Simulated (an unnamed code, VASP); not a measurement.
# Cross-check of Fe2As between VASP and the unnamed code, part 2 of 3

One calculation is typed for both programs; each brings its own data sets. How far apart do they land? The structure shown comes from an earlier run, which isn't shown and may have moved the atoms alone.

VASP 6.6.1 and the unnamed code.

So far: Set-up; the unnamed code: elastic constants, LDA.

## (3) VASP: elastic constants, LDA

Level of this step: LDA, spin-polarised from a ferromagnetic start; plane waves and PAW (Fe, As) (VASP).

The same cell, functional (in two slightly different forms), mesh and smearing now go to VASP, with its own data sets.

Lines of VASP's logs that name or quote its potential files are left out.

The input, INCAR:

```
SYSTEM = Fe2As
PREC = Accurate
ENCUT = 600
EDIFF = 1E-08
NELM = 200
ISMEAR = 1
SIGMA = 0.25
LREAL = .FALSE.
ALGO = Normal
GGA = CA
NBANDS = 34
ISPIN = 2
MAGMOM = -1.18 -1.18 -1.77 -1.77 0.04 0.04
LASPH = .TRUE.
LMAXMIX = 4
LORBIT = 11
LWAVE = .FALSE.
LCHARG = .FALSE.
ISIF = 3
IBRION = 6
NFREE = 2
POTIM = 0.015
NSW = 1
GGA_COMPAT = .FALSE.
KPAR = 2
```

The input, POSCAR:

```
Fe2As
1.0
    3.5026987451      0.0000000000      0.0000000000
    0.0000000000      3.5026987451      0.0000000000
    0.0000000000      0.0000000000      5.7473387995
Fe As
4 2
Direct
    0.0000000000      0.0000000000      0.0000000000
    0.5000000000      0.5000000000      0.0000000000
    0.0000000000      0.5000000000      0.3268909404
    0.5000000000      0.0000000000      0.6731090596
    0.0000000000      0.5000000000      0.7276623903
    0.5000000000      0.0000000000      0.2723376097
```

The input, KPOINTS:

```
Automatic mesh
0
Gamma
4 4 4
0 0 0
```

The projector-augmented-wave data sets are Fe and As (LDA family, release 64).

Command:

```console
mpirun -np 2 vasp_std
```

Output:

```text
[banner, memory and clock lines left out]
running    2 mpi-ranks, on    1 nodes
 distrk:  each k-point on    1 cores,    2 groups
 distr:  one band on    1 cores,    1 groups

 POSCAR found type information on POSCAR FeAs
 POSCAR found :  2 types and       6 ions
 LDA part: xc-table for (Slater(with rela. corr.)+CA(PZ))
 , standard interpolation
 POSCAR, INCAR and KPOINTS ok, starting setup
 FFT: planning ... GRIDC
 FFT: planning ... GRID_SOFT
 FFT: planning ... GRID
 WAVECAR not read
 entering main loop
       N       E                     dE             d eps       ncg     rms          rms(c)
DAV:   1     0.355611443274E+03    0.35561E+03   -0.19040E+04  2464   0.165E+03
DAV:   2    -0.245248888251E+02   -0.38014E+03   -0.35959E+03  2450   0.355E+02
DAV:   3    -0.525609103027E+02   -0.28036E+02   -0.25639E+02  2672   0.125E+02
DAV:   4    -0.535047574977E+02   -0.94385E+00   -0.93430E+00  3318   0.229E+01
DAV:   5    -0.535207404583E+02   -0.15983E-01   -0.15967E-01  3004   0.258E+00    0.256E+01
DAV:   6    -0.708494824083E+02   -0.17329E+02   -0.11017E+02  3572   0.135E+02    0.587E+01
DAV:   7    -0.513483100654E+02    0.19501E+02   -0.60889E+01  3202   0.121E+02    0.191E+01
DAV:   8    -0.491077484956E+02    0.22406E+01   -0.15613E+01  3480   0.603E+01    0.103E+01
DAV:   9    -0.489425638997E+02    0.16518E+00   -0.47249E+00  3244   0.269E+01    0.563E+00
DAV:  10    -0.487983925643E+02    0.14417E+00   -0.50177E-01  3462   0.106E+01    0.214E+00
DAV:  11    -0.488095328429E+02   -0.11140E-01   -0.50128E-02  3202   0.211E+00    0.201E+00
DAV:  12    -0.488160360432E+02   -0.65032E-02   -0.37068E-03  3538   0.740E-01    0.187E+00
DAV:  13    -0.488397639093E+02   -0.23728E-01   -0.20831E-02  3852   0.217E+00    0.152E+00
DAV:  14    -0.488545890701E+02   -0.14825E-01   -0.39225E-02  3780   0.350E+00    0.698E-01
DAV:  15    -0.488535906325E+02    0.99844E-03   -0.94982E-03  3200   0.995E-01    0.254E-01
DAV:  16    -0.488533863768E+02    0.20426E-03   -0.74365E-04  3934   0.369E-01    0.159E-01
DAV:  17    -0.488534995888E+02   -0.11321E-03   -0.27955E-04  3838   0.300E-01    0.651E-02
DAV:  18    -0.488534905692E+02    0.90196E-05   -0.85181E-05  3872   0.143E-01    0.531E-02
DAV:  19    -0.488535048965E+02   -0.14327E-04   -0.54985E-05  3496   0.831E-02    0.114E-02
DAV:  20    -0.488535040054E+02    0.89114E-06   -0.40301E-06  3556   0.192E-02    0.163E-02
DAV:  21    -0.488535052704E+02   -0.12650E-05   -0.16249E-06  3524   0.257E-02    0.817E-03
DAV:  22    -0.488535049608E+02    0.30959E-06   -0.62179E-07  3744   0.138E-02    0.548E-03
DAV:  23    -0.488535050886E+02   -0.12776E-06   -0.42488E-07  3640   0.832E-03    0.169E-03
DAV:  24    -0.488535050843E+02    0.42564E-08   -0.81893E-08  2360   0.351E-03
   1 F= -.48853505E+02 E0= -.48855238E+02  d E =0.519773E-02  mag=    -5.5690
[... from here on, the cycles between the ionic steps are left out ...]
   2 F= -.48840492E+02 E0= -.48841546E+02  d E =0.316208E-02  mag=    -5.7298
  19 F= -.48852918E+02 E0= -.48854663E+02  d E =0.523524E-02  mag=    -5.5689
  20 F= -.48853051E+02 E0= -.48854792E+02  d E =0.522354E-02  mag=    -5.5481
  21 F= -.48851890E+02 E0= -.48853559E+02  d E =0.500739E-02  mag=    -5.5861
  22 F= -.48852412E+02 E0= -.48854151E+02  d E =0.521853E-02  mag=    -5.5681
  23 F= -.48852412E+02 E0= -.48854151E+02  d E =0.521820E-02  mag=    -5.5681
  24 F= -.48850483E+02 E0= -.48851584E+02  d E =0.330198E-02  mag=    -5.5830
 Finite differences progress:
  Degree of freedom:  12/ 12
  Displacement:        1/  2
  Total:              23/ 24
 bond charge predicted
       N       E                     dE             d eps       ncg     rms          rms(c)
DAV:   1    -0.488520808727E+02   -0.15977E-02   -0.35007E-01  2492   0.252E+00    0.763E-01
DAV:   2    -0.489798908242E+02   -0.12781E+00   -0.41003E-01  3714   0.997E+00    0.569E+00
DAV:   3    -0.488525162418E+02    0.12737E+00   -0.34727E-01  3452   0.890E+00    0.386E-01
DAV:   4    -0.488543743933E+02   -0.18582E-02   -0.14647E-02  3680   0.128E+00    0.677E-01
DAV:   5    -0.488529803946E+02    0.13940E-02   -0.50175E-03  3430   0.994E-01    0.229E-01
DAV:   6    -0.488528031820E+02    0.17721E-03   -0.52856E-04  3860   0.322E-01    0.436E-02
DAV:   7    -0.488528059324E+02   -0.27505E-05   -0.69585E-05  3528   0.833E-02    0.287E-02
DAV:   8    -0.488528045764E+02    0.13560E-05   -0.13306E-05  2978   0.435E-02    0.137E-02
DAV:   9    -0.488528043684E+02    0.20803E-06   -0.10858E-06  3726   0.133E-02    0.599E-03
DAV:  10    -0.488528043109E+02    0.57441E-07   -0.64609E-07  3796   0.961E-03    0.261E-03
DAV:  11    -0.488528043017E+02    0.92623E-08   -0.89360E-08  2540   0.449E-03
  25 F= -.48852804E+02 E0= -.48855148E+02  d E =0.703055E-02  mag=    -5.5559
 Finite differences progress:
  Degree of freedom:  12/ 12
  Displacement:        2/  2
  Total:              24/ 24
```

From OUTCAR (step 3):

```text
ion  position               nearest neighbor table
   1  0.000  0.000  0.000-   5 2.35   6 2.35   5 2.35   6 2.35   2 2.48   2 2.48   2 2.48   2 2.48
                             3 2.57   4 2.57   3 2.57   4 2.57
   2  0.500  0.500  0.000-   5 2.35   6 2.35   6 2.35   5 2.35   1 2.48   1 2.48   1 2.48   1 2.48
                             3 2.57   3 2.57   4 2.57   4 2.57
   3  0.000  0.500  0.327-   5 2.30   6 2.50   6 2.50   6 2.50   6 2.50   1 2.57   2 2.57   2 2.57
                             1 2.57
   4  0.500  0.000  0.673-   6 2.30   5 2.50   5 2.50   5 2.50   5 2.50   1 2.57   1 2.57   2 2.57
                             2 2.57
   5  0.000  0.500  0.728-   3 2.30   2 2.35   1 2.35   1 2.35   2 2.35   4 2.50   4 2.50   4 2.50
                             4 2.50
   6  0.500  0.000  0.272-   4 2.30   2 2.35   1 2.35   2 2.35   1 2.35   3 2.50   3 2.50   3 2.50
                             3 2.50

  LATTYP: Found a simple tetragonal cell.
 ALAT       =     3.5026987451
 C/A-ratio  =     1.6408316038

 Subroutine GETGRP returns: Found 16 space group operations
 (whereof  8 operations were pure point group operations)

The static configuration has the point symmetry D_2d.
 The point group associated with its full space group is D_4h.

 Found     18 irreducible k-points:

   k-points           NKPTS =     18   k-points in BZ     NKDIM =     18   number of bands    NBANDS=     34

   dimension x,y,z NGX =    28 NGY =   28 NGZ =   48
   dimension x,y,z NGXF=    56 NGYF=   56 NGZF=   96

   ENCUT  =  600.0 eV  44.10 Ry    6.64 a.u.   7.00  7.00 11.48*2*pi/ulx,y,z

   NELECT =      42.0000    total number of electrons

 k-points in reciprocal lattice and weights: Automatic mesh
   0.00000000  0.00000000  0.00000000       0.016
   0.25000000  0.00000000  0.00000000       0.062
   0.50000000  0.00000000  0.00000000       0.031
   0.25000000  0.25000000  0.00000000       0.062
   0.50000000  0.25000000  0.00000000       0.062
   0.50000000  0.50000000  0.00000000       0.016
   0.00000000  0.00000000  0.25000000       0.031
   0.25000000  0.00000000  0.25000000       0.125
   0.50000000  0.00000000  0.25000000       0.062
[...]
0.50000000  0.25000000  0.50000000       0.062
   0.50000000  0.50000000  0.50000000       0.016

 average (electrostatic) potential at core
       1 -41.6817       2 -41.6817       3 -41.6050       4 -41.6073       5 -50.4117
       6 -50.4105

 E-fermi :   7.9966

 spin component 1
 k-point     1 :       0.0000    0.0000    0.0000
  band No.  band energies     occupation
    ...
     13       6.7687      1.00000
     14       6.7687      1.00000
     15       6.8169      1.00000
     16       7.4272      1.00295
     17       7.6743      1.03487
     18       8.0107      0.45233
     19       8.3833     -0.02553
     20       8.3833     -0.02553
     21       8.7677     -0.00006
     22       8.7677     -0.00006
    ...

 k-point     2 :       0.2500    0.0000    0.0000
  band No.  band energies     occupation
    ...
     13       6.6657      1.00000
     14       6.7748      1.00000
     15       6.9696      1.00000
     16       7.3382      1.00062
     17       7.7887      0.99771
     18       8.0822      0.22831
     19       8.2665     -0.03154
     20       8.4918     -0.00851
     21       8.6611     -0.00056
     22       8.6693     -0.00047
    ...

 k-point     3 :       0.5000    0.0000    0.0000
  band No.  band energies     occupation
    ...
     16       7.5350      1.01271
     17       7.6232      1.02793
     18       7.6243      1.02813
     19       7.9478      0.66178
     20       7.9543      0.64090
     21       8.4852     -0.00924
     22       8.4883     -0.00889
     23       9.2624     -0.00000
     24       9.2637     -0.00000
     25       9.8788     -0.00000
    ...

 k-point     4 :       0.2500    0.2500    0.0000
  band No.  band energies     occupation
    ...
     13       6.9711      1.00000
     14       7.0084      1.00000
     15       7.0605      1.00000
     16       7.1289      1.00001
     17       7.7567      1.02043
     18       8.0236      0.40939
     19       8.0967      0.18943
     20       8.4434     -0.01493
     21       8.6093     -0.00144
     22       8.6436     -0.00077
    ...

 k-point     5 :       0.5000    0.2500    0.0000
  band No.  band energies     occupation
    ...
     14       6.6709      1.00000
     15       7.2783      1.00019
     16       7.2874      1.00023
     17       7.6836      1.03535
     18       7.6849      1.03538
     19       8.0637      0.28183
     20       8.0678      0.26946
     21       8.7132     -0.00019
     22       8.7138     -0.00019
[...]
0.000000  1.751349  1.878753    -0.138615    0.007503    0.000000
      1.751349  0.000000  3.868586     0.138615   -0.007503   -0.000000
      0.000000  1.751349  4.182122    -0.263415    0.014257   -0.000000
      1.751349  0.000000  1.565217     0.263415   -0.014257   -0.000000

   2 f  =   10.055627 THz    63.181369 2PiTHz  335.419616 cm-1    41.586714 meV
             X         Y         Z           dx          dy          dz
      0.000000  0.000000  0.000000    -0.034654    0.640264    0.000000
      1.751349  1.751349  0.000000     0.034654   -0.640264    0.000000
      0.000000  1.751349  1.878753    -0.007503   -0.138615   -0.000000
      1.751349  0.000000  3.868586     0.007503    0.138615   -0.000000
      0.000000  1.751349  4.182122    -0.014257   -0.263415    0.000000
      1.751349  0.000000  1.565217     0.014257    0.263415   -0.000000

   3 f  =    9.846179 THz    61.865368 2PiTHz  328.433185 cm-1    40.720507 meV
             X         Y         Z           dx          dy          dz
      0.000000  0.000000  0.000000     0.000000    0.000000    0.456726
      1.751349  1.751349  0.000000    -0.000000   -0.000000    0.456726
      0.000000  1.751349  1.878753     0.000000   -0.000000    0.145369
      1.751349  0.000000  3.868586    -0.000000    0.000000    0.145369
      0.000000  1.751349  4.182122     0.000000   -0.000000   -0.519874
      1.751349  0.000000  1.565217    -0.000000    0.000000   -0.519874

   4 f  =    8.179492 THz    51.393266 2PiTHz  272.838493 cm-1    33.827647 meV
             X         Y         Z           dx          dy          dz
      0.000000  0.000000  0.000000    -0.000000    0.000000    0.376464
      1.751349  1.751349  0.000000    -0.000000    0.000000    0.376464
      0.000000  1.751349  1.878753    -0.000000    0.000000   -0.573829
      1.751349  0.000000  3.868586    -0.000000    0.000000   -0.573829
      0.000000  1.751349  4.182122     0.000000   -0.000000    0.170280
      1.751349  0.000000  1.565217     0.000000   -0.000000    0.170280

   5 f  =    8.023589 THz    50.413699 2PiTHz  267.638135 cm-1    33.182885 meV
             X         Y         Z           dx          dy          dz
      0.000000  0.000000  0.000000     0.000000    0.000000    0.000000
      1.751349  1.751349  0.000000     0.000000    0.000000    0.000000
      0.000000  1.751349  1.878753     0.000000    0.000000   -0.376550
      1.751349  0.000000  3.868586     0.000000    0.000000    0.376550
      0.000000  1.751349  4.182122    -0.000000   -0.000000    0.598507
      1.751349  0.000000  1.565217    -0.000000   -0.000000   -0.598507

   6 f  =    7.342665 THz    46.135323 2PiTHz  244.924931 cm-1    30.366808 meV
             X         Y         Z           dx          dy          dz
      0.000000  0.000000  0.000000    -0.000000    0.000000    0.707107
      1.751349  1.751349  0.000000    -0.000000    0.000000   -0.707107
      0.000000  1.751349  1.878753    -0.000000    0.000000   -0.000000
      1.751349  0.000000  3.868586    -0.000000    0.000000   -0.000000
      0.000000  1.751349  4.182122     0.000000   -0.000000    0.000000
      1.751349  0.000000  1.565217     0.000000   -0.000000   -0.000000

   7 f  =    7.326697 THz    46.034995 2PiTHz  244.392307 cm-1    30.300771 meV
             X         Y         Z           dx          dy          dz
      0.000000  0.000000  0.000000     0.030119   -0.445428    0.000000
      1.751349  1.751349  0.000000     0.030119   -0.445428   -0.000000
      0.000000  1.751349  1.878753     0.010863   -0.160652   -0.000000
      1.751349  0.000000  3.868586     0.010863   -0.160652   -0.000000
      0.000000  1.751349  4.182122    -0.035363    0.522981    0.000000
      1.751349  0.000000  1.565217    -0.035363    0.522981   -0.000000

   8 f  =    7.326697 THz    46.034995 2PiTHz  244.392307 cm-1    30.300771 meV
             X         Y         Z           dx          dy          dz
      0.000000  0.000000  0.000000    -0.445428   -0.030119   -0.000000
      1.751349  1.751349  0.000000    -0.445428   -0.030119    0.000000
      0.000000  1.751349  1.878753    -0.160652   -0.010863    0.000000
      1.751349  0.000000  3.868586    -0.160652   -0.010863    0.000000
      0.000000  1.751349  4.182122     0.522981    0.035363    0.000000
      1.751349  0.000000  1.565217     0.522981    0.035363   -0.000000

   9 f  =    5.474887 THz    34.399731 2PiTHz  182.622578 cm-1    22.642304 meV
             X         Y         Z           dx          dy          dz
      0.000000  0.000000  0.000000     0.278816    0.039312   -0.000000
      1.751349  1.751349  0.000000    -0.278816   -0.039312   -0.000000
      0.000000  1.751349  1.878753    -0.482709    0.068060    0.000000
      1.751349  0.000000  3.868586     0.482709   -0.068060   -0.000000
      0.000000  1.751349  4.182122    -0.423684    0.059737    0.000000
      1.751349  0.000000  1.565217     0.423684   -0.059737   -0.000000

  10 f  =    5.474887 THz    34.399731 2PiTHz  182.622578 cm-1    22.642304 meV
             X         Y         Z           dx          dy          dz
      0.000000  0.000000  0.000000    -0.039312    0.278816   -0.000000
      1.751349  1.751349  0.000000     0.039312   -0.278816    0.000000
      0.000000  1.751349  1.878753     0.068060    0.482709   -0.000000
      1.751349  0.000000  3.868586    -0.068060   -0.482709    0.000000
      0.000000  1.751349  4.182122     0.059737    0.423684    0.000000
      1.751349  0.000000  1.565217    -0.059737   -0.423684    0.000000

  11 f  =    5.164683 THz    32.450660 2PiTHz  172.275281 cm-1    21.359403 meV
             X         Y         Z           dx          dy          dz
      0.000000  0.000000  0.000000     0.388238    0.021351    0.000000
      1.751349  1.751349  0.000000     0.388238    0.021351   -0.000000
      0.000000  1.751349  1.878753    -0.568716   -0.031276    0.000000
      1.751349  0.000000  3.868586    -0.568716   -0.031276   -0.000000
      0.000000  1.751349  4.182122     0.155965    0.008577    0.000000
      1.751349  0.000000  1.565217     0.155965    0.008577   -0.000000

  12 f  =    5.164683 THz    32.450660 2PiTHz  172.275281 cm-1    21.359403 meV
             X         Y         Z           dx          dy          dz
      0.000000  0.000000  0.000000    -0.021351    0.388238   -0.000000
      1.751349  1.751349  0.000000    -0.021351    0.388238    0.000000
      0.000000  1.751349  1.878753     0.031276   -0.568716    0.000000
      1.751349  0.000000  3.868586     0.031276   -0.568716   -0.000000
      0.000000  1.751349  4.182122    -0.008577    0.155965    0.000000
      1.751349  0.000000  1.565217    -0.008577    0.155965   -0.000000

  13 f  =    4.429858 THz    27.833621 2PiTHz  147.764169 cm-1    18.320414 meV
             X         Y         Z           dx          dy          dz
      0.000000  0.000000  0.000000    -0.000000   -0.000000   -0.000000
      1.751349  1.751349  0.000000    -0.000000   -0.000000   -0.000000
      0.000000  1.751349  1.878753    -0.000000   -0.000000   -0.598507
      1.751349  0.000000  3.868586     0.000000    0.000000    0.598507
      0.000000  1.751349  4.182122     0.000000    0.000000   -0.376550
      1.751349  0.000000  1.565217    -0.000000   -0.000000    0.376550
    [... 43 further lines ...]
      0.000000  1.751349  4.182122     0.391157    0.218719    0.000000
      1.751349  0.000000  1.565217     0.391157    0.218719    0.000000

 ELASTIC MODULI CONTR FROM IONIC RELAXATION (kBar)
 Direction    XX          YY          ZZ          XY          YZ          ZX
 --------------------------------------------------------------------------------
 XX        -561.4763   -558.6259    141.6291      0.0000     -0.0000      0.0000
 YY        -558.6259   -561.4763    141.6291      0.0000     -0.0000      0.0000
 ZZ         141.6291    141.6291    -96.0113      0.0000      0.0000      0.0000
 XY           0.0000      0.0000      0.0000      0.0000      0.0000      0.0000
 YZ          -0.0000     -0.0000      0.0000      0.0000   -523.5953      0.0000
 ZX           0.0000      0.0000      0.0000      0.0000      0.0000   -523.5953
 --------------------------------------------------------------------------------

 TOTAL ELASTIC MODULI (kBar)
 Direction    XX          YY          ZZ          XY          YZ          ZX
 --------------------------------------------------------------------------------
 XX        2298.0583   1144.8154   1377.3845      0.0000     -0.0000      0.0000
 YY        1144.8154   2298.0583   1377.3845      0.0000     -0.0000      0.0000
 ZZ        1377.3845   1377.3845   3133.9470      0.0000      0.0000      0.0000
 XY           0.0000      0.0000      0.0000    783.0542      0.0000      0.0000
 YZ          -0.0000     -0.0000      0.0000      0.0000    522.4334      0.0000
 ZX           0.0000      0.0000      0.0000      0.0000      0.0000    522.4334
 --------------------------------------------------------------------------------

 total charge
# of ion       s       p       d       tot
------------------------------------------
    1        0.458   0.648   6.559   7.665
    2        0.458   0.648   6.559   7.665
    3        0.401   0.472   6.489   7.362
    4        0.401   0.472   6.489   7.362
    5        1.185   1.620   0.147   2.952
    6        1.185   1.620   0.147   2.952
--------------------------------------------------
tot          4.086   5.482  26.390  35.958

 magnetization (x)
# of ion       s       p       d       tot
------------------------------------------
    1        0.002  -0.002  -1.168  -1.168
    2        0.002  -0.002  -1.168  -1.168
    3       -0.010  -0.002  -1.631  -1.643
    4       -0.010  -0.002  -1.631  -1.643
    5       -0.002   0.054  -0.001   0.052
    6       -0.002   0.054  -0.001   0.052
--------------------------------------------------
tot         -0.018   0.101  -5.600  -5.517
```

CONTCAR:

```
Fe2As
   1.00000000000000
     3.5026987451000000    0.0000000000000000    0.0000000000000000
     0.0000000000000000    3.5026987451000000    0.0000000000000000
     0.0000000000000000    0.0000000000000000    5.7473387994999996
  Fe              As
     4     2
Direct
     0.0000000000000000    0.0000000000000000    0.0000000000000000
     0.5000000000000000    0.5000000000000000    0.0000000000000000
     0.0000000000000000    0.5000000000000000    0.3268909403999984
     0.5000000000000000    0.0000000000000000    0.6731090596000016
     0.0000000000000000    0.5000000000000000    0.7250524867388387
     0.5000000000000000    0.0000000000000000    0.2723376097000028
```

The magnetic state follows from one typed start and may not be the lowest.

Levels, forces or a CONTCAR printed for this step are those of its last displaced cell, not of the structure at rest.

(Continued in part 3 of 3.)

[Lines on the potential files, build, host, timing and source positions are cut from VASP's logs without a mark.]

[Logs are printed without paths, hosts, clocks, repeated set-up lines and the standing remarks that a program may print on its own settings, such as how far it seeks lower states.]

[Hosts, paths, dates, database ids (printed as entryN), source tags and the programs' standing remarks are cut or masked in the printed files.]

[VASP runs that did not converge can be left out without a line of their own.]
